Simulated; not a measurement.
Input of a run:

input

```
crystal:
  lattice:
    - [3.4882679803, 0.0, 0.0]
    - [-1.7441339901, 3.0209286861, 0.0]
    - [0.0, 0.0, 6.18189375]
  atoms:
    - { symbol: Se, position: [0.6666666667, 0.3333333333, 0.24321068] }
    - { symbol: Ti, position: [0.3333333333, 0.6666666667, 0.9859768] }
    - { symbol: S, position: [0.0, 0.0, 0.77081351] }
hamiltonian:
  xc: pbe0
  pseudopotentials: { kind: paw }
kpoints:
  mp_grid: { grid: [6, 6, 4] }
scf:
  occupations: { method: fermi_dirac, width: 0.05 }
output:
  forces: true
  stress: true
  eigenvalues: true
```

Question: Predict the largest force.

Answer: 0.287 eV/Å.

Question: What does it give for the pressure?

Answer: -0.6 GPa.

Forces on the atoms (eV/Å):
```
Se   0.000  0.000 -0.287
Ti   0.000  0.000  0.134
S    0.000  0.000  0.154
```

Caveat: this functional lacks dispersion, which binds the layers, so the pressure and a relaxed spacing across them are unreliable; the PAW data sets come from PBE, with cores solved anew for the run's functional, which leaves a small shift of forces and pressure; the thresholds are loose for stress.

Time and hardware: the PBE0 single point behind this (3 atoms in its input) took 2.4 min (wall time) on one NVIDIA H100 GPU, with 2 threads of AMD EPYC 7R13 (Zen 3). The host was shared with other jobs. The program was a development build.
